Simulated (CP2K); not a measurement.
# AlP (F-43m) in CP2K: further runs, part 4 of 4

CP2K 2026.2. The steps go on from the part before.

### 6 Single point, LDA

alp_scf.inp reads:

```
&GLOBAL
  PROJECT alp_scf
  RUN_TYPE ENERGY_FORCE
  PRINT_LEVEL LOW
&END GLOBAL
&FORCE_EVAL
  METHOD QS
  STRESS_TENSOR ANALYTICAL
  &DFT
    BASIS_SET_FILE_NAME BASIS_MOLOPT_UZH
    POTENTIAL_FILE_NAME GTH_POTENTIALS
    &MGRID
      CUTOFF 450
      REL_CUTOFF 60
      NGRIDS 4
    &END MGRID
    &QS
      METHOD GPW
      EPS_DEFAULT 1.0E-10
    &END QS
    &KPOINTS
      SCHEME MONKHORST-PACK 8 8 8
      GAMMA_CENTERED T
      SYMMETRY T
      SYMMETRY_BACKEND SPGLIB
    &END KPOINTS
    &SCF
      SCF_GUESS ATOMIC
      EPS_SCF 1.0E-6
      MAX_SCF 100
      ADDED_MOS 10
      CHOLESKY OFF
      EPS_EIGVAL 1.0E-7
      &DIAGONALIZATION ON
        ALGORITHM STANDARD
      &END DIAGONALIZATION
      &MIXING ON
        METHOD BROYDEN_MIXING
        ALPHA 0.4
        BETA 1.5
        NBUFFER 8
      &END MIXING
      &SMEAR ON
        METHOD GAUSSIAN
        SIGMA [eV] 0.02
      &END SMEAR
    &END SCF
    &XC
      &XC_FUNCTIONAL
        &LDA_X
        &END LDA_X
        &LDA_C_PW
        &END LDA_C_PW
      &END XC_FUNCTIONAL
    &END XC
    &PRINT
      &KPOINTS ON
      &END KPOINTS
      &MULLIKEN ON
      &END MULLIKEN
      &MO ON
        ENERGIES T
        OCCUPATION_NUMBERS T
        &EACH
          QS_SCF 0
        &END EACH
        ADD_LAST NUMERIC
      &END MO
    &END PRINT
  &END DFT
  &SUBSYS
    &CELL
      A 3.8544390642 0.0000000000 0.0000000000
      B 1.9272195321 3.3380421470 0.0000000000
      C 1.9272195321 1.1126807157 3.1471363174
      PERIODIC XYZ
    &END CELL
    &COORD
      SCALED
      P   0.7500000000 0.7500000000 0.7500000000
      Al  0.0000000000 0.0000000000 0.0000000000
    &END COORD
    &KIND P
      BASIS_SET TZVP-MOLOPT-PBE-GTH-q5
      POTENTIAL GTH-PADE-q5
    &END KIND
    &KIND Al
      BASIS_SET TZVP-MOLOPT-PBE-GTH-q3
      POTENTIAL GTH-PADE-q3
    &END KIND
    &PRINT
      &ATOMIC_COORDINATES ON
      &END ATOMIC_COORDINATES
      &CELL ON
      &END CELL
    &END PRINT
  &END SUBSYS
  &PRINT
    &FORCES ON
    &END FORCES
    &STRESS_TENSOR ON
    &END STRESS_TENSOR
  &END PRINT
&END FORCE_EVAL
```

Potentials or basis: GTH_POTENTIALS P GTH-PADE-q5, Al GTH-PADE-q3; TZVP-MOLOPT-PBE-GTH basis.

Started as:

```
> OMP_NUM_THREADS=1 cp2k.psmp -i alp_scf.inp -o alp_scf.out
```

alp_scf.out:

```text

 CP2K| version string:                                       CP2K version 2026.2
 CP2K| Input file name                                               alp_scf.inp

 GLOBAL| Force Environment number                                              1
 GLOBAL| Basis set file name                                    BASIS_MOLOPT_UZH
 GLOBAL| Potential file name                                      GTH_POTENTIALS
 GLOBAL| MM Potential file name                                     MM_POTENTIAL
 GLOBAL| Coordinate file name                                      __STD_INPUT__
 GLOBAL| Method name                                                        CP2K
 GLOBAL| Project name                                                    alp_scf
 GLOBAL| Run type                                                   ENERGY_FORCE
 GLOBAL| FFT library                                                       FFTW3
[... 8 lines left out ...]
 GLOBAL| CPU model name                                                  UNKNOWN

 CELL| Volume [angstrom^3]:                                            40.491937
[... 460 lines left out ...]
       2     Al       2          2.485851                              0.514149
 # Total charge                              8.000000                 -0.000000

 !-----------------------------------------------------------------------------!

 ENERGY| Total FORCE_EVAL ( QS ) energy [hartree]             -8.762776893587599

 FORCES| Atomic forces [hartree/bohr]
 FORCES|   Atom     x               y               z               |f|
 FORCES|      1 -4.62280104E-10  1.74436456E-08  1.20747534E-07   1.22001891E-07
 FORCES|      2  1.33527250E-10 -1.76334544E-08 -1.20881743E-07   1.22161174E-07
 FORCES| Sum    -3.28752855E-10 -1.89808817E-10 -1.34209133E-10
 FORCES| Total atomic force                                       4.02638694E-10

 STRESS| Analytical stress tensor [bar]
 STRESS|                        x                   y                   z
 STRESS|      x       -1.19403658919E+04   1.56996318254E-02   1.85197464749E-03
 STRESS|      y        1.56996318254E-02  -1.19403907520E+04   2.05104239953E-02
 STRESS|      z        1.85197464749E-03   2.05104239953E-02  -1.19398000825E+04
 STRESS| 1/3 Trace                                            -1.19401855755E+04
 STRESS| Determinant                                          -1.70228875281E+12

 STRESS| Eigenvectors and eigenvalues of the analytical stress tensor [bar]
 STRESS|                        1                   2                   3
 STRESS| Eigenvalues  -1.19403988696E+04  -1.19403584958E+04  -1.19397993610E+04
 STRESS|      x          -0.428299224679      0.903627067048      0.004230583494
 STRESS|      y           0.903151675599      0.427911101554      0.034772690850
 STRESS|      z          -0.029611231003     -0.018713975103      0.999386292749
```

It took 24 s on 1 thread of Arm Neoverse V2, shared host; peak memory 0.26 GiB.

What came out:

```
Free energy            : -238.4473 eV
Pressure               : -1.2 GPa
Band gap on the k mesh : 1.52 eV, indirect (least direct gap 3.14 eV)
Mulliken charges       : P -0.51; Al +0.51 e
```

Levels at points of the mesh, in eV from the valence-band top:
```tsv
k point	band 1	band 2	band 3	band 4	band 5	band 6	band 7	band 8
(0.00, 0.00, 0.00)	-11.58	0.00	0.00	0.00	3.14	4.51	4.51	4.51
(0.00, 0.00, 0.50)	-9.87	-5.64	-0.79	-0.79	2.73	5.05	5.05	9.47
(0.00, 0.50, 0.50)	-9.20	-5.40	-2.15	-2.15	1.52	2.51	11.04	11.04
```

Caveat: Mulliken charges move with the basis; the basis of atomic orbitals isn't converged, which shifts pressures, moduli and gaps.

### 7 Overview

| task | level | potentials or basis | spin | cell | smearing | MAX_SCF | k points reduced by the point group | MIXING ALPHA | NBUFFER | NGRIDS | gap on the mesh (eV) | pressure (GPa) |
| --- | --- | --- | --- | --- | --- | --- | --- | --- | --- | --- | --- | --- |
| single point | PBE | POTENTIAL_UZH P GTH-PBE-q5, Al GTH-PBE-q3; TZVP-MOLOPT-PBE-GTH basis | off | as given | gaussian 0.02 eV | 100 | yes | 0.4 | 8 | 5 | 1.64 | 2.8 |
| relaxation of cell and atoms | PBEsol+D3(BJ) | POTENTIAL_UZH P GTH-PBE-q5, Al GTH-PBE-q3; TZVP-MOLOPT-PBE-GTH basis | collinear, ferromagnetic start | relaxed | fermi-dirac 0.05 eV | 150 | - | 0.2 | 10 | 4 | 1.47 | 0.0 |
| single point | PBEsol | POTENTIAL_UZH P GTH-PBE-q5, Al GTH-PBE-q3; TZVP-MOLOPT-PBE-GTH basis | off | as given | gaussian 0.1 eV | 100 | yes | 0.4 | 8 | 5 | 1.47 | 2.3 |
| single point | PBE | POTENTIAL_UZH P GTH-PBE-q5, Al GTH-PBE-q3; TZVP-MOLOPT-PBE-GTH basis | off | the cell as VASP's run set it | gaussian 0.02 eV | 100 | yes | 0.4 | 8 | 5 | 1.64 | 2.8 |
| single point | LDA | GTH_POTENTIALS P GTH-PADE-q5, Al GTH-PADE-q3; TZVP-MOLOPT-PBE-GTH basis | off | as given | gaussian 0.02 eV | 100 | yes | 0.4 | 8 | 4 | 1.52 | -1.2 |

Alike in all rows: k mesh 8 × 8 × 8.

Caveats: the basis of atomic orbitals isn't converged, which shifts pressures, moduli and gaps; the potentials were made for another functional, which shifts forces and pressure (some runs); the printed path begins after the first move (some runs).

Absolute energies hang on the potentials; compare differences alone.

### 8 Against experiment

Step 2. Against the measured gap of AlP, 2.505 eV (indirect; 4.2 K; a printed reference work, data compilation), the calculated 1.64 eV is off by -0.87 eV. The value is that of PBE in an atomic basis (POTENTIAL_UZH P GTH-PBE-q5, Al GTH-PBE-q3; TZVP-MOLOPT-PBE-GTH basis), whose error adds to the functional's, on a finite k mesh, which can miss the band edges, without temperature or zero-point motion. Semilocal functionals fall short of measured gaps as a rule.

Step 4. A measured gap of AlP is 2.505 eV (indirect; 4.2 K; a printed reference work, data compilation); the calculated 1.47 eV misses it by -1.04 eV. The value is that of PBEsol in an atomic basis (POTENTIAL_UZH P GTH-PBE-q5, Al GTH-PBE-q3; TZVP-MOLOPT-PBE-GTH basis), whose error adds to the functional's, on a finite k mesh, which can miss the band edges, without temperature or zero-point motion. Semilocal functionals fall short of measured gaps as a rule.

Step 6. A measured gap of AlP is 2.505 eV (indirect; 4.2 K; a printed reference work, data compilation); the calculated 1.52 eV misses it by -0.99 eV. The value is that of LDA in an atomic basis (GTH_POTENTIALS P GTH-PADE-q5, Al GTH-PADE-q3; TZVP-MOLOPT-PBE-GTH basis), whose error adds to the functional's, on a finite k mesh, which can miss the band edges, without temperature or zero-point motion. Semilocal functionals fall short of measured gaps as a rule.
